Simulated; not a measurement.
A plane-wave DFT run (scalar-relativistic PAW potentials unless the input names others): input and command.

```yaml
crystal:
  lattice:
    - [-0.000510084, 2.941427724, 2.953754754]
    - [2.954774922, -0.018192996, 2.971437666]
    - [2.947237014, 2.951572728, -0.010655088]
  atoms:
    - { symbol: Zn, position: [0.0064983414, 0.0010251253, -0.0279853906] }
    - { symbol: Se, position: [0.7435016586, 0.7489748747, 0.7779853906] }
basis:
  ecutwfc: 420
kpoints:
  mp_grid: { grid: [8, 8, 8] }
hamiltonian:
  xc: pbesol
  hubbard: { sites: [{ species: Se, l: p, u_eff: -5.0 }] }
scf:
  occupations: { method: gaussian, width: 0.02 }
  max_iter: 80
output:
  forces: true
  eigenvalues: true
  stress: true
```

```bash
dft run input.yaml --threads 1 --pin off --max-ram 1331MiB --backend cpu --events-out ev --progress --plain --runs-dir out
```

Abridged log:
```
Zn: projections on atomic orbitals take those of the free atom [Ar] 3d10 4s2, of charge +0.00 (hamiltonian.pseudopotentials.projection_atoms); the dataset's partial waves leave at most 6.8e-7 of an orbital's norm unspanned inside its sphere
Se: projections on atomic orbitals take those of the free atom [Ar] 3d10 4s2 4p4, of charge +0.00 (hamiltonian.pseudopotentials.projection_atoms); the dataset's partial waves leave at most 2.3e-6 of an orbital's norm unspanned inside its sphere
Pseudopotentials: kind: paw
Pseudopotential: Zn, paw, valence charge 12, recommended cutoff 420 eV (normal)
Pseudopotential: Se, paw, valence charge 16, recommended cutoff 420 eV (normal)
Functional definition: PBEsol
Crystal: 2 atoms, lattice volume = 51.775 Å³
Basis set: ecut = 420 eV, 965 PW (Γ), exchange–correlation on 60×60×60 points (8 copies of the dense FFT grid, shifted against one another)
Bands: 18, of which v1, the nominal top of the filled ones, is band 14 counted from 1 (13 counted from 0)
Symmetry: 1 space group operations
Space group: P1 (ITA 1), of the structure as read, at distance tolerance 3.7e-5 Å
k-points: 260 of 512 (time reversal used)
Initial density: superposition of atomic densities (chi_scale 0.1, normalization cell, long waves kept (reshape's long-wave potential 0.00 eV rms))
Initial wavefunctions: pseudopotential atomic-orbital guess
Functional: x = pbesol(κ = 0.804, μ = 0.12345679), c = pbesol(β = 0.046)
SCF iter   1: F=—  HF=-8709.159932 eV  |F-HF|=—  |Δ(HF+E_count)|=         —  Δρ=5.40e-2  dr2=1.25e0  ethr=3.10e-3  ⟨swp⟩=6.0  Hψ=23443  notcnv=0
SCF iter   2: F=—  HF=-8708.537157 eV  |F-HF|=—  |Δ(HF+E_count)|=   6.23e-1  Δρ=1.95e-2  dr2=1.51e-1  ethr=3.10e-3  ⟨swp⟩=3.0  Hψ=10895  notcnv=0
SCF iter   3: F=—  HF=-8708.378963 eV  |F-HF|=—  |Δ(HF+E_count)|=   1.58e-1  Δρ=1.19e-2  dr2=5.42e-2  ethr=5.39e-4  ⟨swp⟩=2.5  Hψ=9569  notcnv=0
SCF iter   4: F=—  HF=-8708.337043 eV  |F-HF|=—  |Δ(HF+E_count)|=   4.19e-2  Δρ=3.80e-3  dr2=9.77e-3  ethr=1.94e-4  ⟨swp⟩=2.0  Hψ=9870  notcnv=0
SCF iter   5: F=—  HF=-8708.330149 eV  |F-HF|=—  |Δ(HF+E_count)|=   6.89e-3  Δρ=8.44e-4  dr2=2.55e-4  ethr=3.49e-5  ⟨swp⟩=2.7  Hψ=8346  notcnv=0
SCF iter   6: F=—  HF=-8708.330075 eV  |F-HF|=—  |Δ(HF+E_count)|=   7.43e-5  Δρ=2.12e-4  dr2=2.66e-5  ethr=9.11e-7  ⟨swp⟩=2.0  Hψ=8038  notcnv=0
SCF iter   7: F=—  HF=-8708.330059 eV  |F-HF|=—  |Δ(HF+E_count)|=   1.57e-5  Δρ=7.35e-5  dr2=2.12e-6  ethr=9.50e-8  ⟨swp⟩=2.0  Hψ=6792  notcnv=0
SCF iter   8: F=-8708.330058 eV  HF=-8708.330058 eV  |F-HF|=1.82e-12  |Δ(HF+E_count)|=   8.36e-7  Δρ=2.74e-6  dr2=4.04e-9  ethr=3.57e-10  ⟨swp⟩=3.9  Hψ=21330  notcnv=0
SCF 1 converged in 8 iterations: F = -8708.330058 eV  dr2 = 4.04e-9
SCF converged after 8 iterations
Free energy (F): -8708.330058 eV
Harris-Foulkes:  -8708.330058 eV  (|F-HF|=1.82e-12)
Internal energy: -8708.330058 eV  (E = F + TS)
E sigma→0 (E₀):  -8708.330058 eV
Fermi energy:    6.462350 eV
--- Forces (eV/Å), atoms counted from 1 ---
  atom   1  Zn     0.64627507     0.47196286     0.06226738
  atom   2  Se    -0.64626368    -0.47195463    -0.06225834
--- Stress (GPa, compression-positive) ---
       -3.929535       0.451063       0.844289
        0.451063      -3.838872       1.530673
        0.844289       1.530673      -3.762791
  P = ⅓ Tr σ = -3.8437 GPa (-38.437 kbar)
Occupation matrices written to <dir>
```

Find the fault.

The fault is an enormous or negative U (hamiltonian.hubbard: not typed → {"sites": [{"species": "Se", "l": "p", "u_eff": -5.0}]}, the first being the value of the sound run). Setting it back cures it. The run converged all the same, with an energy at zero smearing 1.1 eV/atom below the reference's (the Hamiltonian itself differs), pressure -3.84 GPa, largest force 0.803 eV/Å, gap on the mesh 0.16 eV, so convergence alone doesn't show that an input is right. A reference run from the same start on usual settings converged with pressure -6.11 GPa, largest force 0.640 eV/Å, gap on the mesh 0.56 eV.